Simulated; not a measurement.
# GaNi3: how the settings move a single-point run

Aim: see which settings change the result for GaNi3, by how much, and at what cost.

Computed with an electronic-structure code (reference: DFT, PBE, PAW with the program's default frozen-core files, scalar-relativistic, unless a step's input says otherwise).

## Step 1: Starting point

Symmetry: Pm-3m, No. 221, cubic system. The conventional cell has a = 3.537 Å, b = 3.537 Å, c = 3.537 Å, α = 90.00°, β = 90.00°, γ = 90.00°. Ga (site symmetry m-3m) has 12 Ni at 2.50 Å in its first shell of neighbours. Around Ni (site symmetry 4/mmm) lie 4 Ga at 2.50 Å and 8 Ni at 2.50 Å.

Coordinates:

```cif
data_structure
_symmetry_space_group_name_H-M 'P 1'
_symmetry_Int_Tables_number 1
_cell_length_a 3.5365
_cell_length_b 3.5365
_cell_length_c 3.5365
_cell_angle_alpha 90.000
_cell_angle_beta 90.000
_cell_angle_gamma 90.000
_cell_volume 44.23
loop_
_atom_site_label
_atom_site_type_symbol
_atom_site_fract_x
_atom_site_fract_y
_atom_site_fract_z
_atom_site_occupancy
Ga1 Ga 0.00000 0.00000 0.00000 1
Ni1 Ni 0.50000 0.00000 0.50000 1
Ni2 Ni 0.00000 0.50000 0.50000 1
Ni3 Ni 0.50000 0.50000 0.00000 1
```

## Step 2: Reference

Input file input.yaml:

```yaml
crystal:
  lattice:
    - [3.5365384233, 0.0, 0.0]
    - [0.0, 3.5365384233, 0.0]
    - [0.0, 0.0, 3.5365384233]
  atoms:
    - { symbol: Ga, position: [0.0, 0.0, 0.0] }
    - { symbol: Ni, position: [0.5, 0.0, 0.5] }
    - { symbol: Ni, position: [0.0, 0.5, 0.5] }
    - { symbol: Ni, position: [0.5, 0.5, 0.0] }
magnetization:
  spin_polarized: true
  initial_magnetization: 0.0
  spin_locking: { lock_magnetization: hard }
kpoints:
  mp_grid: { grid: [8, 8, 8] }
scf:
  occupations: { method: fermi_dirac, width: 0.08 }
  lower_state_search: "off"
hamiltonian:
  xc: pbe
  pseudopotentials: { kind: paw }
output:
  forces: true
  stress: true
  eigenvalues: true
```

Command:

```bash
> dft run input.yaml --threads 2 --pin off --max-ram 6144MiB --backend cpu --events-out ev --progress --plain --runs-dir out
```

## Step 3: Changed: occupations.width 0.025, mixing.algorithm broyden, mixing.beta 0.1, xc rpbe

input.yaml: that of step 2 with these lines changed.

```diff
@@ -17,6 +17,7 @@
 scf:
-  occupations: { method: fermi_dirac, width: 0.08 }
+  occupations: { method: fermi_dirac, width: 0.025 }
   lower_state_search: "off"
+  mixing: { algorithm: broyden, beta: 0.1 }
 hamiltonian:
-  xc: pbe
+  xc: rpbe
   pseudopotentials: { kind: paw }
@@ -26 +27,5 @@
   eigenvalues: true
+  write_density: true
+  write_potential: true
+  elf: true
+  volumetric_format: npy
```

**Question.** What will these runs give? Wanted: for each run, ending; energy change; pressure; gap; force.

As calculated:

```
                                                                           run     ending   energy change  pressure (GPa)  gap (eV)  force (eV/Å)  cycles   time
                                                                     reference  converged               -             8.0      0.00          0.00      10  2.7 s
1: occupations.width 0.025, mixing.algorithm broyden, mixing.beta 0.1, xc rpbe  converged  not comparable            13.0      0.00          0.00      19    6 s
```

Times don't compare one to one where runs were asked for different outputs or read a saved state (see the inputs); cycles may leave out searches for a lower state.

Residual by cycle in the longest SCF loop of each run; runs are numbered as in the table. The quantity is the density residual dr2, in eV.

```
cycle  reference    run 1
    1       3.16     3.68
    3      0.457    0.372
    4      0.034    0.131
    6     4.6e-4  0.00748
    8     3.5e-6  0.00581
    9     2.9e-7   4.5e-4
   11          -   1.0e-4
   12          -   7.8e-6
   14          -   1.6e-5
   16          -   2.1e-8
   17          -   6.7e-8
   19          -   1.4e-9
```

A change of functional puts the total energy on another scale; the pressure goes from 8.0 to 13.0 GPa. The smearing changed too.

Of two timed runs behind this (inputs of 4 atoms), the shorter needed 2.7 s of wall time and the longer 6 s, on 2 threads of Arm Neoverse V1. The hosts were shared, and the program was a development build.
